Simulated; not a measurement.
Point defect: B interstitial in ZnS

These are results of an electronic-structure code, DFT PBE, scalar-relativistic, plane waves, PAW, not measurements. Settings: 420 eV cutoff, 2×2×2 k-mesh, shifted by half a step, Gaussian smearing of 0.01 eV, collinear spin in charge 0, +2 alone.

Host crystal, relaxed:

```xyz
2
Lattice="0.0000 2.7212 2.7212 2.7212 0.0000 2.7212 2.7212 2.7212 0.0000" Properties=species:S:1:pos:R:3 pbc="T T T"
Zn    0.0000    0.0000    0.0000
S     1.3606    1.3606    1.3606
```

Supercell of 32 atoms, rows in host cell vectors: 1 1 1; 1 1 -3; -3 1 1. Atoms relax at the host's cell from a start displaced at random by 0.06 Å near the defect, so other minima may exist. The cell is small, so energies carry finite-size errors of tenths of an eV. The host's Kohn–Sham gap is 2.02 eV. Atoms are taken from and returned to the elements' standard states. Charged cells are corrected for image charges with the computed static dielectric tensor (mean 9.4) and aligned with the host's potential at far atoms (alignment terms reach 0.11 eV; the program doubts the alignment in some charges, where it is up to 0.11 eV). No band-filling term is added, and the Fermi level counts from the host's valence band top.

Defect: B interstitial at (0.500, 0.500, 0.500) of the host cell.

Question: What is the formation energy of the neutral defect?

Answer: 4.32 eV.

Question: Does the neutral defect carry a moment, and how do its surroundings relax?

Answer: It changes the cell's moment by 1.00 μB. The nearest neighbours before are 4 S at 2.36 Å, 6 Zn at 2.72 Å; after relaxation the atoms near the site are 1 S at 1.73 Å, 1 Zn at 2.03 Å, 1 Zn at 2.11 Å; the largest move is 2.05 Å.

Question: Charges +3, +2, +1, 0 were computed. Which is stable where in the gap?

Answer: Among the charges computed the stable one is +3 at the valence band top, changing to +1 at 0.55 eV, changing to 0 at 1.52 eV. In charge +2 the extra carrier would gain by moving to a band edge of the host, so it isn't bound in the gap. Other sites of the defect weren't tried. Levels between neighbouring charges: (+3/+2) 1.79 eV, (+2/+1) -0.70 eV, (+1/0) 1.52 eV.

Cost: 8 of the runs behind this (inputs of 2 to 33 atoms) needed 0.82 s to 20 min of wall time each (median 1.9 min), on 1 to 10 threads of various Arm Neoverse and Intel Xeon processors (where recorded). Among them: PBE single point (32 atoms), 16 s on 4 threads; PBE relaxation (4 runs, 33 atoms), 3.4 to 20 min each on 4 threads. Launch command of the longest: `dft run input.yaml --threads 4 --pin off --max-ram 10240MiB --backend cpu --events-out ev --progress --plain --runs-dir out`. This isn't a like-for-like benchmark. Some machines were shared with other jobs. The program was a development build.
